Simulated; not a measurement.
**A run on SnAu that went wrong**

The input below was meant for crystalline SnAu, with PBEsol, plane waves and PAW.

```yaml
crystal:
  lattice:
    - [4.3139984447, 0.0, 0.0]
    - [-2.1569992223, 3.736032245, 0.0]
    - [0.0, 0.0, 5.512]
  atoms:
    - { symbol: Sn, position: [0.3333333333, 0.6666666667, 0.25] }
    - { symbol: Sn, position: [0.6666666667, 0.3333333333, 0.75] }
    - { symbol: Au, position: [0.0, 0.0, 0.0] }
    - { symbol: Au, position: [0.0, 0.0, 0.5] }
basis:
  ecutwfc: 420
kpoints:
  mp_grid: { grid: [1, 1, 1] }
hamiltonian:
  xc: pbesol
scf:
  occupations: { method: gaussian, width: 0.1 }
output:
  forces: true
  stress: true
  eigenvalues: true
```

Command:

```bash
dft run input.yaml --threads 1 --pin off --max-ram 2560MiB --backend cpu --events-out ev --progress --plain --runs-dir out
```

Output, shortened (HF is the Harris–Foulkes energy, dr2 the density residual in eV):

```text
Pseudopotential: Au, paw, valence charge 19, recommended cutoff 420 eV (normal)
Crystal: 4 atoms, lattice volume = 88.838 Å³
Basis set: ecut = 420 eV, 1753 PW (Γ), exchange–correlation on 60×60×80 points (8 copies of the dense FFT grid, shifted against one another)
Bands: 40, of which v1, the nominal top of the filled ones, is band 33 counted from 1 (32 counted from 0)
Symmetry: 24 space group operations
Space group: P63/mmc (ITA 194), of the structure as read, at distance tolerance 4.5e-5 Å
k-points: 1
PAW frozen core: Sn, regenerated for the run's functional, and the local potential with it (the file was generated under x = pbe(κ = 0.804, μ = 0.2195), c = pbe(β = 0.0667))
PAW frozen core: Au, regenerated for the run's functional, and the local potential with it (the file was generated under x = pbe(κ = 0.804, μ = 0.2195), c = pbe(β = 0.0667))
Initial density: superposition of atomic densities, corrected by the library's trained network
SCF iter   1: HF=-37904.919839 eV  Δρ=3.39e-2  dr2=8.34e-1
SCF iter   2: HF=-37904.750956 eV  Δρ=1.94e-2  dr2=3.13e-1
SCF iter   3: HF=-37904.662515 eV  Δρ=2.47e-3  dr2=6.94e-3
automatic band count: iteration 3 solves 39 bands in place of 40: the levels show a gap, and the empty bands left out lie too high to hold charge; the band table lists the bands solved (type scf.n_extra_bands for more)
SCF iter   4: HF=-37904.665115 eV  Δρ=5.79e-4  dr2=3.79e-4
SCF iter   5: HF=-37904.665586 eV  Δρ=2.08e-4  dr2=4.94e-5
SCF iter   6: HF=-37904.665663 eV  Δρ=9.89e-5  dr2=1.14e-5
SCF iter   7: HF=-37904.665667 eV  Δρ=2.68e-5  dr2=5.24e-7
SCF iter   8: F=-37904.665668 eV  HF=-37904.665668 eV  Δρ=8.84e-6  dr2=6.78e-8
SCF 1 converged in 8 iterations: F = -37904.665668 eV  dr2 = 6.78e-8
SCF converged after 8 iterations
Free energy (F): -37904.665668 eV
E sigma→0 (E₀):  -37904.665668 eV
Fermi energy:    16.594611 eV
--- Forces (eV/Å), atoms counted from 1 ---
  atom   1  Sn     0.00000000     0.00000000     0.00000000
  atom   2  Sn    -0.00000000    -0.00000000     0.00000000
  atom   3  Au     0.00000000     0.00000000    -0.00000000
  atom   4  Au     0.00000000    -0.00000000     0.00000000
--- Stress (GPa, compression-positive) ---
        4.990980      -0.000000       0.000000
       -0.000000       4.990980       0.000000
        0.000000       0.000000      35.629523
  P = ⅓ Tr σ = 15.2038 GPa (152.038 kbar)
```

Task: Which fault does the input hold?
A. One k-point for a metal
B. A smearing that washes the moments out
C. Two atoms' positions swapped
D. A relaxation cut at too few steps
E. Starting moments without spin polarisation

Result: A. One point can't sample a Fermi surface. The cure is a converged mesh.

Mended input, as a difference:

```diff
 kpoints:
-  mp_grid: { grid: [1, 1, 1] }
+  mp_grid: { grid: [12, 12, 8] }
```

With the mended input the run converges and gives a pressure of 1.58 GPa, no gap. The faulty run's energy lay 2.47 eV per atom higher.

Time of the mended run: 22 s on 1 thread of Arm Neoverse V2 (shared host), peak memory 0.49 GiB.